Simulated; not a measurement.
Clean, relaxed (111) surface of Ir, space group Fm-3m (No. 225) (top face towards +c; held atoms: 1, 2, 3, 4):

```yaml
crystal:
  lattice:
    - [5.43132, 0.00000, 0.00000]
    - [-2.71566, 4.70366, 0.00000]
    - [0.00000, 0.00000, 20.43465]
  atoms:
    - { symbol: Ir, position: [0.33333, 0.16667, 0.39149] }
    - { symbol: Ir, position: [0.33333, 0.66667, 0.39149] }
    - { symbol: Ir, position: [0.83333, 0.16667, 0.39149] }
    - { symbol: Ir, position: [0.83333, 0.66667, 0.39149] }
    - { symbol: Ir, position: [0.66667, 0.33333, 0.49788] }
    - { symbol: Ir, position: [0.66667, 0.83333, 0.49788] }
    - { symbol: Ir, position: [0.16667, 0.33333, 0.49788] }
    - { symbol: Ir, position: [0.16667, 0.83333, 0.49788] }
    - { symbol: Ir, position: [0.00000, 0.50000, 0.60427] }
    - { symbol: Ir, position: [0.00000, 0.00000, 0.60427] }
    - { symbol: Ir, position: [0.50000, 0.50000, 0.60427] }
    - { symbol: Ir, position: [0.50000, 0.00000, 0.60427] }
```

Level of theory: DFT PBE+D3(BJ), scalar-relativistic, plane waves, PAW. Plane waves to 420 eV, a k mesh through Γ of 4×4×1 on the computed 15-atom cell and Gaussian smearing (0.10 eV); no spin polarisation. A dipole correction removes the field between periodic images along c.

H2Se is put on the top face, one molecule per 25.5 Å², and relaxed from 2 starts; the cell is lengthened along c to keep the vacuum. E_ads is per molecule, from the clean relaxed slab and the free relaxed molecule; negative means bound; no zero-point or thermal terms, forces under 0.04 eV/Å, and the free molecule is spin-polarised where open-shell. Heights count from the highest slab atom. Δp counts per cell along +c.

| start | E_ads (eV) | molecule | lowest atom's height (Å) | shortest contact | Δφ top (eV) | Δp (e·Å) |
| --- | --- | --- | --- | --- | --- | --- |
| random tilt, lowest atom H over a top Ir site | -2.44 | splits into H + HSe | 1.55 | H–Ir 1.60 Å | -1.03 | +0.156 |
| upright, lowest atom H over a hollow Ir-Ir-Ir site | -2.44 | splits into H + HSe | 1.55 | H–Ir 1.60 Å | -1.03 | +0.156 |

Each end is the local minimum that its start leads to. The pieces were run without spin polarisation.

Wall time of the runs, where recorded: PBE+D3(BJ) cell relaxation, 1.9 s; PBE+D3(BJ) single point (3 runs, 3 to 15 atoms), 1.6 to 13 s each; PBE+D3(BJ) relaxation (4 runs, 3 to 15 atoms), 12 s to 13 min each. They ran on 4 threads of Intel Xeon 6975P-C (Granite Rapids) or Intel Xeon Platinum 8488C (Sapphire Rapids). Launch command of the longest: `dft run input.yaml --threads 4 --pin off --max-ram 12288MiB --backend cpu --events-out ev --progress --plain --runs-dir out`. The times give a sense of scale, and aren't a controlled comparison. The hosts were shared with other jobs. The program was a development build.
